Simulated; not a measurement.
# V on a Zr site in ZrSiO4

Computed with a plane-wave PAW code (scalar-relativistic, PAW set soft_2): PBE, collinear spin, 420 eV cutoff, k-mesh 2×2×2.

The relaxed host crystal (Kohn–Sham gap 4.59 eV over the whole zone):

```
Zr Si O
1.0
    -3.33876    3.33876    3.01174
     3.33876   -3.33876    3.01174
     3.33876    3.33876   -3.01174
Zr Si O
2 2 8
Direct
  0.00000 0.00000 0.00000
  0.75000 0.25000 0.50000
  0.50000 0.50000 0.00000
  0.25000 0.75000 0.50000
  0.13591 0.31967 0.81624
  0.06967 0.75342 0.68376
  0.06967 0.38591 0.31624
  0.50342 0.31967 0.18376
  0.68033 0.49658 0.81624
  0.61409 0.93033 0.68376
  0.24658 0.93033 0.31624
  0.68033 0.86409 0.18376
```

Supercell of 36 atoms, rows of the matrix [[1,0,1],[0,1,1],[-2,-2,-1]] times the cell vectors; V on a Zr site at (0.000, 0.000, 0.000) in fractions of the cell above. Atoms are relaxed at the host's cell; charged cells sit in a uniform background. The cell loses 1 of its 6 Zr, so this is a heavily doped crystal.

The defect was relaxed in the charges +1, 0. Distances from the V atom (Å), by shell of the perfect crystal:

| shell | perfect crystal | state A | state B |
| --- | --- | --- | --- |
| 4 O | 2.15 | 2.14 | 2.11 |
| 4 O | 2.28 | 2.17 | 2.13 |
| 2 Si | 3.01 | 2.95 | 2.96 |

| state | moment of the cell (μB) | moment on V (μB) | gap of the cell on the mesh (eV) | carriers |
| --- | --- | --- | --- | --- |
| A | 1.00 | 0.91 | 0.70 | none in the bands |
| B | 0.00 | 0.00 | 0.78 | none in the bands |

On this mesh the host's own supercell has a gap of 4.62 eV.

Problem. Which state has which charge?

Solution. A has charge 0; B has charge +1.

Problem. Which charge does the defect take as the Fermi level crosses the gap?

Solution. Charge-transition levels, with point-charge and potential-alignment terms: (+1/0) lies 0.70 eV above the valence band top. Lowest charge for a Fermi level at the valence band top: +1, at mid gap: 0, at the conduction band bottom: 0 (among the charges +1, 0).

Formation energy of the neutral defect: 5.56 eV, taking atoms from and to the elements' standard states (no corrections for gases), so it belongs to those chemical potentials alone.

Caveats: at charge +1: net starting moment lost; semilocal functionals make gaps too small, which shifts levels too; small supercell, so energies and levels can be off by tenths of an eV; the atoms kept the symmetry of the start, so a distorted state could lie lower.

Vanadium replaces Zr⁴⁺ isovalently. The neutral centre is V⁴⁺, d¹, with its spin almost wholly on the metal, and ionisation to +1 empties that orbital to give V⁵⁺, d⁰. Both ions are smaller than Zr⁴⁺, so the oxygens move inward. Most of this occurs in the longer set, which shrinks from 2.28 to 2.17 Å in the neutral state while the shorter set barely moves, nearly evening out the two. Losing the d electron draws both oxygen sets closer, as expected from a higher cation charge and an emptied V–O antibonding orbital. The Si shell doesn't follow, probably because its cations are repelled by the more highly charged vanadium.

The (+1/0) level lies low in the gap, making vanadium a deep donor that can compensate holes but not supply conduction electrons thermally. Of the two charges, V⁴⁺ is thus favoured over most of the gap, in keeping with the tetravalent vanadium known from blue zircon pigments. Whether vanadium prefers this site to the tetrahedral Si site remains open.

Cost: 6 of the runs behind this took 3.6 to 67 s of wall time each (median 30 s), on 8 threads of Arm Neoverse V1. Among them: PBE single point (36 atoms), 3.6 s; PBE cell relaxation (12 atoms), 20 s; PBE relaxation (2 runs, 36 atoms), 39 to 40 s each; PBE phonon run, 67 s. Launch command: `dft run input.yaml --threads 8 --pin off --max-ram 16384MiB --backend cpu --events-out ev --progress --plain --runs-dir out`. The times give a sense of scale, and aren't a controlled comparison. The machines were shared with other jobs. The program was a development build.
